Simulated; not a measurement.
# Exchange couplings of EuSe (Pm-3m)

```
Eu Se
1.0
     3.77602    0.00000    0.00000
     0.00000    3.77602    0.00000
     0.00000    0.00000    3.77602
Eu Se
1 1
Direct
  0.00000 0.00000 0.00000
  0.50000 0.50000 0.50000
```

Geometry: a structure from the Materials Project; nothing is relaxed.

Settings: LDA, 10×10×10 k mesh, Fermi–Dirac smearing of 0.08 eV. PAW means the program on its default frozen-core files. Site moments are integrated in spheres about the atoms. Start moments (μB): Eu1 6.9.

Site moments (μB): Eu1 6.86, Se2 -0.06. Cell moment 7.00 μB.

Couplings come from the force theorem (directions of the magnetic atoms constrained, all else relaxed) on a 10×10×10 mesh, with E = −Σ J e_i·e_j over ordered pairs of unit vectors, so positive J favours parallel moments.

```csv
pair,count,J PAW (meV)
Eu1–Eu at 3.78 Å,6,+2.45
Eu1–Eu at 5.34 Å,12,+0.33
Eu1–Eu at 6.54 Å,8,+0.15
Eu1–Eu at 7.55 Å,6,+0.33
Eu1–Eu at 8.44 Å,24,+0.06
Eu1–Eu at 9.25 Å,24,+0.02
Eu1–Eu at 10.68 Å,12,+0.01
"Eu1–Eu at 11.33 Å, set 1",6,+0.04
"Eu1–Eu at 11.33 Å, set 2",24,+0.01
Eu1–Eu at 11.94 Å,24,+0.01
Eu1–Eu at 12.52 Å,24,0.00
Eu1–Eu at 13.08 Å,8,0.00
```

Pairs at one distance with different couplings are listed as sets.

Problem. What ordering temperature follows for classical moments?

Solution. 186 K in mean field, and 153 K by Tyablikov's decoupling, from all shells, not only those listed. Mean field overestimates it as a rule, and the couplings show only that this order is stable against small turns, not that no other order lies lower.

Problem. What spin-wave stiffness do they give?

Solution. D = 61, 61 and 61 meV Å² along x, y and z; on one mesh this is a rough figure.

The couplings come from one mesh, and their convergence in k wasn't tested.

The PAW files were made with PBE; the program remakes their cores once for the run's functional and then keeps them frozen. Without U a semilocal functional puts the f levels too near the Fermi level, which can change moments and the order of magnetic states; site and cell moments are spin moments. Spin–orbit coupling is left out although heavy atoms are present. With open f shells a run can end in a state that isn't the lowest. None of this fixes the real material's magnetic order: only patterns that fit the cell were computed, without spin fluctuations and on one mesh and smearing, with a functional that can overstate moments.

Cost: the run behind this (2 atoms in its input) took 86 s (wall time) on 2 threads of Arm Neoverse V2, with a peak memory of 1.4 GiB. The command was `dft run input.yaml --threads 2 --pin off --max-ram 5120MiB --backend cpu --events-out ev --progress --plain --runs-dir out`. The host was shared, so the time is rough. The program was a development build.
